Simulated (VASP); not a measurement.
# BaO (P6_3/mmc) in VASP: notebook, part 2 of 2

VASP 6.6.1. The steps go on from the part before.

### 3 Single point, r2SCAN

POSCAR

```
BaO
1.0
    3.7867539626      0.0000000000      0.0000000000
   -1.8933769813      3.2794251295      0.0000000000
    0.0000000000      0.0000000000      6.6167330224
Ba O
2 2
Direct
    0.3333333333      0.6666666667      0.2500000000
    0.6666666667      0.3333333333      0.7500000000
    0.0000000000      0.0000000000      0.5000000000
    0.0000000000      0.0000000000      0.0000000000
```

INCAR.step1

```
SYSTEM = BaO
PREC = Accurate ; ENCUT = 520
ISMEAR = 0 ; SIGMA = 0.02
LREAL = .False. ; LASPH = .True.
NELM = 60 ; NBANDS = 24
GGA = PE ; ALGO = Normal
EDIFF = 1E-4 ; LWAVE = .True.
LCHARG = .False.
```

INCAR.step2

```
SYSTEM = BaO
PREC = Accurate ; ENCUT = 520
EDIFF = 1E-6 ; ISMEAR = 0
SIGMA = 0.02 ; LREAL = .False.
LASPH = .True. ; NELM = 60
ALGO = Normal ; ISIF = 2
LWAVE = .False. ; LCHARG = .False.
METAGGA = R2SCAN ; LMIXTAU = .True.
NBANDS = 24 ; ISTART = 1
```

KPOINTS

```
regular mesh
0
Gamma
  9 9 4
  0 0 0
```

Potentials or basis: VASP PAW PBE potentials, release 64 (Ba_sv, O).

The run is started by

```bash
cat potpaw_PBE.64/Ba_sv/POTCAR potpaw_PBE.64/O/POTCAR > POTCAR
cp INCAR.step1 INCAR
mpirun -np 1 vasp_std > vasp.out
cp INCAR.step2 INCAR
mpirun -np 1 vasp_std > vasp.out
```

OUTCAR:

```text
SYSTEM = BaO
   PREC = Accurate
   ENCUT = 520
   EDIFF = 1E-6
   ISMEAR = 0
   LREAL = .False.
   LASPH = .True.
   NELM = 60
   ISIF = 2
   METAGGA = R2SCAN
   ISTART = 1

 ion  position               nearest neighbor table
   1  0.333  0.667  0.250-   3 2.74   4 2.74   3 2.74   4 2.74   3 2.74   4 2.74   2 3.97   2 3.97
                             2 3.97   2 3.97   2 3.97   2 3.97
   2  0.667  0.333  0.750-   3 2.74   4 2.74   3 2.74   4 2.74   3 2.74   4 2.74   1 3.97   1 3.97
                             1 3.97   1 3.97   1 3.97   1 3.97
   3  0.000  0.000  0.500-   1 2.74   2 2.74   2 2.74   1 2.74   2 2.74   1 2.74
   4  0.000  0.000  0.000-   1 2.74   2 2.74   2 2.74   1 2.74   2 2.74   1 2.74

  LATTYP: Found a hexagonal cell.
 ALAT       =     3.7867539626
 C/A-ratio  =     1.7473363962

  Lattice vectors:

 A1 = (   3.7867539626,   0.0000000000,   0.0000000000)
 A2 = (  -1.8933769813,   3.2794251295,   0.0000000000)
 A3 = (   0.0000000000,   0.0000000000,   6.6167330224)

Analysis of symmetry for initial positions (statically):
=====================================================================
 Subroutine PRICEL returns:
 Original cell was already a primitive cell.

 Routine SETGRP: Setting up the symmetry group for a
 hexagonal supercell.

 Subroutine GETGRP returns: Found 24 space group operations
 (whereof 12 operations were pure point group operations)
 out of a pool of 24 trial point group operations.

The static configuration has the point symmetry D_3d.
 The point group associated with its full space group is D_6h.

Analysis of symmetry for dynamics (positions and initial velocities):
=====================================================================
 Subroutine PRICEL returns:
 Original cell was already a primitive cell.

 Routine SETGRP: Setting up the symmetry group for a
 hexagonal supercell.

[... 126 lines left out ...]
   IALGO  =     38    algorithm
   IMIX   =      4    mixing-type and parameters
     AMIX     =   0.40;   BMIX     =  1.00
     AMIX_MAG =   1.60;   BMIX_MAG =  1.00
  volume/ion in A,a.u.               =      20.54       138.63
  Fermi-wavevector in a.u.,A,eV,Ry     =   1.195516  2.259197 19.446239  1.429258
  Thomas-Fermi vector in A             =   2.331479
   LORBIT       =      0    0 simple, 1 ext, 2 COOP (PROOUT), +10 PAW based schemes
   METAGGA = R2SCAN    functional components
   LHFCALC =     F    Hartree Fock is set to
   AEXX    =    0.0000 exact exchange contribution
   IVDW    =     0    specifies the selected vdW correction
   LEPSILON=     F    determine dielectric tensor
   LRPA    =     F    only Hartree local field effects (RPA)
 non-spin polarized calculation
 Gauss-broadening in eV      SIGMA  =   0.02
  energy-cutoff  :      520.00
  volume of cell :       82.17
 maximum number of plane-waves:      2227
   NGX = 15   NGY = 15   NGZ = 25

 number of electron      32.0000005 magnetization

 Free energy of the ion-electron system (eV)
  ---------------------------------------------------
  ext. energy  EPLUGINS =         0.00000000
  ---------------------------------------------------
  free energy    TOTEN  =       -75.56810541 eV

  energy without entropy =      -75.56810541  energy(sigma->0) =      -75.56810541

 E-fermi :   2.0231     XC(G=0): -10.3380

 val. band max:        1.9152756499   @ k =   0.0000   0.0000   0.0000
 cond. band min:       4.7222483119   @ k =   0.4444   0.0000   0.0000
 fundamental gap:      2.8069726620
 Fermi energy:         2.0230931345

 k-point     1 :       0.0000    0.0000    0.0000
  band No.  band energies     occupation
      1     -24.8609      2.00000
      2     -24.6089      2.00000
      3     -14.9288      2.00000
      4     -14.1785      2.00000
      5      -8.9231      2.00000
      6      -8.8966      2.00000
[... 637 lines left out ...]
     23      11.2431      0.00000
     24      11.2431      0.00000

 [... further k-points ...]

------------------------ aborting loop because EDIFF is reached ----------------------------------------

  FORCE on cell =-STRESS in cart. coord.  units (eV):
  Direction    XX          YY          ZZ          XY          YZ          ZX
  --------------------------------------------------------------------------------------
  -------------------------------------------------------------------------------------
  Total        0.9430850      0.9430850      0.8886896      0.0000000     -0.0000000      0.0000000
  in kB       18.3887842     18.3887842     17.3281525      0.0000000     -0.0000000      0.0000000
  external PRESSURE =      18.0352403 kB  Pullay stress =       0.0000000 kB

 VOLUME and BASIS-vectors are now :
 -----------------------------------------------------------------------------
  energy-cutoff  :      520.00
  volume of cell :       82.17
      direct lattice vectors                 reciprocal lattice vectors
     3.786753963  0.000000000  0.000000000     0.264078419  0.152465746  0.000000000
    -1.893376981  3.279425129  0.000000000     0.000000000  0.304931493  0.000000000
     0.000000000  0.000000000  6.616733022     0.000000000  0.000000000  0.151131986

 POSITION                                       TOTAL-FORCE (eV/Angst)
 -----------------------------------------------------------------------------------
     -0.00000      2.18628      1.65418         0.000000     -0.000000      0.000000
      1.89338      1.09314      4.96255        -0.000000      0.000000      0.000000
      0.00000      0.00000      3.30837         0.000000      0.000000     -0.000000
      0.00000      0.00000      0.00000         0.000000      0.000000     -0.000000
 -----------------------------------------------------------------------------------
    total drift:                               -0.000000      0.000000     -0.000000

  FREE ENERGIE OF THE ION-ELECTRON SYSTEM (eV)
  ---------------------------------------------------
  free  energy   TOTEN  =       -75.5681054115 eV

  energy  without entropy=      -75.5681054115  energy(sigma->0) =      -75.56810541
```

It took 1.7 min on 1 thread of Intel Xeon 6975P-C (Granite Rapids), shared host; peak memory 0.23 GiB.

What came out:

| Property | Result |
| --- | --- |
| Free energy | -75.5681 eV |
| Pressure | 1.8 GPa |
| Band gap on the k mesh | 2.81 eV, indirect (least direct gap 2.88 eV) |

Caveat: the PAW data sets were made with another functional, which shifts forces and pressure a little; spin-orbit coupling is left out, which moves the levels of the heavy elements; an odd mesh through Γ misses points on the zone boundary, where band edges often lie.

### 4 Single point, r2SCAN

POSCAR is that of step 3.

INCAR.step1

```
ALGO     = Normal         # electronic algorithm
EDIFF    = 1E-4           # SCF threshold, eV
ENCUT    = 520            # plane-wave cutoff, eV
GGA      = PE             # functional
ISMEAR   = 0              # smearing method
LASPH    = T              # aspherical terms in the spheres
LCHARG   = F              # write CHGCAR
LREAL    = F              # projectors in reciprocal space
LWAVE    = T              # write WAVECAR
NBANDS   = 24             # bands
NELM     = 100            # most SCF steps
PREC     = Accurate       # precision mode
SIGMA    = 0.02           # smearing width, eV
```

INCAR.step2

```
ALGO     = Normal         # electronic algorithm
EDIFF    = 1E-6           # SCF threshold, eV
ENCUT    = 520            # plane-wave cutoff, eV
ISIF     = 2              # what is computed and relaxed
ISMEAR   = 0              # smearing method
ISTART   = 1            
LASPH    = T              # aspherical terms in the spheres
LCHARG   = F              # write CHGCAR
LMIXTAU  = T            
LREAL    = F              # projectors in reciprocal space
LWAVE    = F              # write WAVECAR
METAGGA  = R2SCAN         # meta-GGA
NBANDS   = 24             # bands
NELM     = 100            # most SCF steps
PREC     = Accurate       # precision mode
SIGMA    = 0.02           # smearing width, eV
```

KPOINTS

```
k-points
0
Gamma
  9 9 4
```

The run is started by

```bash
cat potpaw_PBE.64/Ba_sv/POTCAR potpaw_PBE.64/O/POTCAR > POTCAR
cp INCAR.step1 INCAR
mpirun -np 1 vasp_std > vasp.out
cp INCAR.step2 INCAR
mpirun -np 1 vasp_std > vasp.out
```

It took 2.1 min on 1 thread of AMD EPYC 9R45 (Zen 5), shared host; peak memory 0.2 GiB.

Results (log left out):

- Free energy: -75.5681 eV
- Pressure: 1.8 GPa
- Band gap on the k mesh: 2.81 eV, indirect (least direct gap 2.88 eV)

Stress tensor (GPa, compression positive):
```
1.84 0.00 0.00
0.00 1.84 0.00
0.00 0.00 1.73
```

Levels at points of the mesh, in eV from the valence-band top:
```csv
k point,band 13,band 14,band 15,band 16,band 17,band 18,band 19,band 20
"(0.00, 0.00, 0.00)",-1.03,-0.91,-0.91,0.00,3.84,4.33,4.57,5.65
"(0.00, 0.00, 0.50)",-1.01,-1.01,-1.01,-1.01,4.50,4.50,6.24,6.24
```

Caveat: the PAW data sets were made with another functional, which shifts forces and pressure a little; spin-orbit coupling is left out, which moves the levels of the heavy elements; an odd mesh through Γ misses points on the zone boundary, where band edges often lie.

### 5 Single point, r2SCAN

This run uses another cell than the first one, of 21.77 Å³/atom, 1.060 times its volume.

POSCAR

```
BaO
1.0
    3.8660592778      0.0000000000      0.0000000000
   -1.9330296389      3.3481055471      0.0000000000
    0.0000000000      0.0000000000      6.7289397020
Ba O
2 2
Direct
    0.3333333333      0.6666666667      0.2500000000
    0.6666666667      0.3333333333      0.7500000000
    0.0000000000      0.0000000000      0.5000000000
    0.0000000000      0.0000000000      0.0000000000
```

INCAR.step1

```
ALGO = Normal
EDIFF = 1E-4
ENCUT = 520
GGA = PE
ISMEAR = 0
LASPH = T
LCHARG = F
LREAL = F
LWAVE = T
NBANDS = 24
NELM = 100
PREC = Accurate
SIGMA = 0.02
```

INCAR.step2

```
ALGO = Normal
EDIFF = 1E-6
ENCUT = 520
ISIF = 2
ISMEAR = 0
ISTART = 1
LASPH = T
LCHARG = F
LMIXTAU = T
LREAL = F
LWAVE = F
METAGGA = R2SCAN
NBANDS = 24
NELM = 100
PREC = Accurate
SIGMA = 0.02
```

KPOINTS is that of step 4.

The run is started by

```bash
cat potpaw_PBE.64/Ba_sv/POTCAR potpaw_PBE.64/O/POTCAR > POTCAR
cp INCAR.step1 INCAR
mpirun -np 1 vasp_std > vasp.out
cp INCAR.step2 INCAR
mpirun -np 1 vasp_std > vasp.out
```

Run time: 2.1 min. Hardware: 1 thread of Intel Xeon 6975P-C (Granite Rapids), shared host; peak memory 0.24 GiB.

Results (log left out):

- Free energy: -75.5590 eV
- Pressure: -2.4 GPa
- Band gap on the k mesh: 2.77 eV, indirect (least direct gap 2.88 eV)

Stress tensor (GPa, compression positive):
```
-2.35  0.00  0.00
 0.00 -2.35  0.00
 0.00  0.00 -2.43
```

Levels at points of the mesh, in eV from the valence-band top:
```csv
k point,band 12,band 13,band 14,band 15,band 16,band 17,band 18,band 19,band 20,band 21
"(0.00, 0.00, 0.00)",-0.96,-0.96,-0.82,-0.82,0.00,3.48,4.20,4.52,5.51,5.51
"(0.00, 0.00, 0.50)",-1.18,-0.92,-0.92,-0.92,-0.92,4.33,4.33,5.87,5.87,6.38
```

Caveat: the PAW data sets were made with another functional, which shifts forces and pressure a little; spin-orbit coupling is left out, which moves the levels of the heavy elements; an odd mesh through Γ misses points on the zone boundary, where band edges often lie. r2SCAN opens gaps a little over a GGA but as a rule still falls short of measured ones.
